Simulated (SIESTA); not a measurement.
LaO2:

```
La O
1.0
     4.30711    0.00000    0.00000
     0.00000    3.93410    0.00000
    -1.09885    0.00000    6.26827
La O
2 4
Direct
  0.19530 0.25000 0.80054
  0.80470 0.75000 0.19946
  0.74458 0.25000 0.96914
  0.25542 0.75000 0.03086
  0.82691 0.25000 0.45449
  0.17309 0.75000 0.54551
```

The cell comes from a database or a generator and needn't be the stable form of this composition.

Below is the output of SIESTA 5.4.2 for this cell. Logs are shortened: lines on timing, memory, paths and dates and some standing lists are left out, and cuts for length are marked.

```text
Version         : 5.4.2

[... 6 lines left out ...]
 NOTE: Please see the manual for full details and compatibility measures.

reinit: Reading from file LaO2.fdf

reinit: -----------------------------------------------------------------------
reinit: System Name: LaO2
reinit: -----------------------------------------------------------------------
reinit: System Label: LaO2
reinit: -----------------------------------------------------------------------

initatom: Reading input for the pseudopotentials and atomic orbitals ----------
Species number:   1 Atomic number:   57 Label: La
Species number:   2 Atomic number:    8 Label: O

Ground state valence configuration (from tables):   6s02  6p00  5d01  4f00
Ground state valence configuration (from tables):   2s02  2p04  3d00  4f00

---- Processing specs for species: La
Reading pseudopotential information in PSML from:
  La.psml
PSML file version: 1.1
Using libxc ids:  116 133
GGA--PBEsol XC_GGA_X_PBE_SOL--XC_GGA_C_PBE_SOL ps
Semicore shell(s) with  8 electrons included in the valence for La

---- Processing specs for species: O
Reading pseudopotential information in PSML from:
  O.psml
PSML file version: 1.1
Using libxc ids:  116 133
GGA--PBEsol XC_GGA_X_PBE_SOL--XC_GGA_C_PBE_SOL ps

---- Pseudopotential check for La

Pseudized shells:
5s( 2.00) rc: 2.10
5p( 6.00) rc: 1.60
5d( 1.00) rc: 1.85
4f( 0.00) rc: 1.65
Valence configuration for ps generation: 5s:5p:5d:6s: Total charge:  11.000000
Semicore shell(s): 5s 5p

---- Pseudopotential check for O

Pseudized shells:
2s( 2.00) rc: 1.35
2p( 4.00) rc: 1.45
3d( 0.00) rc: 1.25
Valence configuration for ps generation: 2s:2p: Total charge:   6.000000
For La, standard SIESTA heuristics set lmxkb to 3
 (one more than the basis l, including polarization orbitals).
Use PS.lmax or PS.KBprojectors blocks to override.
For O, standard SIESTA heuristics set lmxkb to 3
 (one more than the basis l, including polarization orbitals).
Use PS.lmax or PS.KBprojectors blocks to override.
O pseudopotential only contains V_ls up to l=2 -- lmxkb reset.

<basis_specs>
===============================================================================
[... 623 lines left out ...]
siesta:      2   -0.122740    0.000000    0.819042
siesta:      3    0.000524    0.000000   -0.004563
siesta:      4   -0.000524   -0.000000    0.004562
siesta:      5    0.249091   -0.000000    0.251265
siesta:      6   -0.249089   -0.000000   -0.251264
siesta: ----------------------------------------
siesta:    Tot    0.000000    0.000000    0.000000

siesta: Stress tensor (static) (eV/Ang**3):
siesta:    -0.009197    0.000000    0.000783
siesta:     0.000000   -0.016063   -0.000000
siesta:     0.000783   -0.000000   -0.010718

siesta: Cell volume =        106.213198 Ang**3

siesta: Pressure (static):
siesta:                Solid            Molecule  Units
siesta:           0.00013061          0.00023085  Ry/Bohr**3
siesta:           0.01199246          0.02119534  eV/Ang**3
siesta:          19.21404061         33.95868245  kBar

Basis Enthalpy Calculation:
    Basis Pressure for species 1(La) :      0.2000000 GPa
    Basis Pressure for species 2(O) :      0.2000000 GPa

    Orbital volume contribution        =           5.939055 eV
    (Free)E + p_basis*V_orbitals       =       -3702.918400 eV
    (Free)Eharris+ p_basis*V_orbitals  =       -3702.918403 eV

mulliken: Atomic and Orbital Populations:

Species: La
Atom  Qatom  Qorb
               5s      5s      6s      6s      5py     5pz     5px     5py
               5pz     5px     6py     6pz     6px     5dxy    5dyz    5dz2
               5dxz    5dx2-y2 5dxy    5dyz    5dz2    5dxz    5dx2-y2
   1  9.526   1.888   0.037   0.154   0.078   1.911   1.927   1.912   0.051
              0.048   0.051   0.092   0.090   0.116   0.111   0.230   0.168

              0.189   0.289   0.048   0.057   0.026   0.062  -0.009
   2  9.526   1.888   0.037   0.154   0.078   1.911   1.927   1.912   0.051
              0.048   0.051   0.092   0.090   0.116   0.111   0.230   0.168

              0.189   0.289   0.048   0.057   0.026   0.062  -0.009

Species: O
Atom  Qatom  Qorb
               2s      2s      2py     2pz     2px     2py     2pz     2px
               3Pdxy   3Pdyz   3Pdz2   3Pdxz   3Pdx2-y2
   3  6.902   1.990  -0.120   2.049   2.069   2.036  -0.385  -0.383  -0.373
              0.004   0.003   0.003   0.004   0.004
   4  6.902   1.990  -0.120   2.049   2.069   2.036  -0.385  -0.383  -0.373
              0.004   0.003   0.003   0.004   0.004
   5  6.572   1.949  -0.051   1.568   2.021   1.743  -0.192  -0.275  -0.204
              0.003   0.003   0.004   0.001   0.002
   6  6.572   1.949  -0.051   1.568   2.021   1.743  -0.192  -0.275  -0.204
              0.003   0.003   0.004   0.001   0.002

mulliken: Qtot =       46.000

Mulliken Atomic Populations:
Atom #   charge [q] valence [e]  Species
     1     1.473571    9.526429  La
     2     1.473571    9.526429  La
     3    -0.901696    6.901696  O
     4    -0.901696    6.901696  O
     5    -0.571876    6.571876  O
     6    -0.571875    6.571875  O
 Total     0.000000

Hirshfeld Atomic Populations:
Atom #   charge [q] valence [e]  Species
     1     0.517825   10.482175  La
     2     0.517825   10.482175  La
     3    -0.323185    6.323185  O
     4    -0.323184    6.323184  O
     5    -0.194641    6.194641  O
     6    -0.194639    6.194639  O
 Total     0.000002

Voronoi Atomic Populations:
Atom #   charge [q] valence [e]  Species
     1     0.336053   10.663947  La
     2     0.336053   10.663947  La
     3    -0.239180    6.239180  O
     4    -0.239180    6.239180  O
     5    -0.096873    6.096873  O
     6    -0.096872    6.096872  O
 Total     0.000002

Job completed
```

Write the input and the command behind it.

Single point with PBEsol, no spin polarisation. The files as run (others can give the same):

LaO2.fdf
```
SystemName                      LaO2
SystemLabel                     LaO2
NumberOfSpecies                 2
NumberOfAtoms                   6
%block ChemicalSpeciesLabel
  1  57 La
  2   8 O
%endblock ChemicalSpeciesLabel

LatticeConstant                 1.0 Ang
%block LatticeVectors
     4.3071060000     0.0000000000     0.0000000000
     0.0000000000     3.9341010000     0.0000000000
    -1.0988550000     0.0000000000     6.2682660000
%endblock LatticeVectors
AtomicCoordinatesFormat         Fractional
%block AtomicCoordinatesAndAtomicSpecies
     0.1953010000     0.2500000000     0.8005400000  1  La
     0.8046990000     0.7500000000     0.1994600000  1  La
     0.7445800000     0.2500000000     0.9691420000  2  O
     0.2554200000     0.7500000000     0.0308580000  2  O
     0.8269120000     0.2500000000     0.4544910000  2  O
     0.1730880000     0.7500000000     0.5455090000  2  O
%endblock AtomicCoordinatesAndAtomicSpecies

%block kgrid.MonkhorstPack
    6   0   0  0.0
    0   7   0  0.0
    0   0   5  0.0
%endblock kgrid.MonkhorstPack
XC.Functional                   GGA
XC.Authors                      PBEsol
PAO.BasisSize                   DZP
PAO.EnergyShift                 0.003 Ry
Mesh.Cutoff                     800 Ry
OccupationFunction              FD
ElectronicTemperature           0.05 eV
MaxSCFIterations                120
SCF.MustConverge                false
SCF.Mixer.Method                Pulay
SCF.Mixer.Weight                0.25
SCF.Mixer.History               8
SCF.DM.Tolerance                5.0e-05
SCF.H.Tolerance                 1.0e-03 eV
WriteForces                     true
Charge.Mulliken                 end
Charge.Hirshfeld                end
Charge.Voronoi                  end
SaveRho                         true
SaveElectrostaticPotential      true
%block PAO.Basis
  La 5
  n=5 0 2
    4.181 0.000
  n=6 0 2
    9.500 0.000
  n=5 1 2
    4.927 0.000
  n=6 1 1
    9.500
  n=5 2 2
    8.463 0.000
%endblock PAO.Basis
```

Potentials or basis: PseudoDojo 0.4 standard (PBEsol files), DZP (energy shift 0.003 Ry; two zetas on semicore shells).
The run is started by
```sh
$ siesta LaO2.fdf > LaO2.out 2>&1
```

Caveat: the basis of atomic orbitals isn't converged, which shifts pressures, moduli and gaps.

The PBEsol single point behind this (6 atoms in its input) took 6.1 min (wall time) on one thread of AMD EPYC 7R43 (Zen 3). The host was shared with other jobs, which can slow a run.
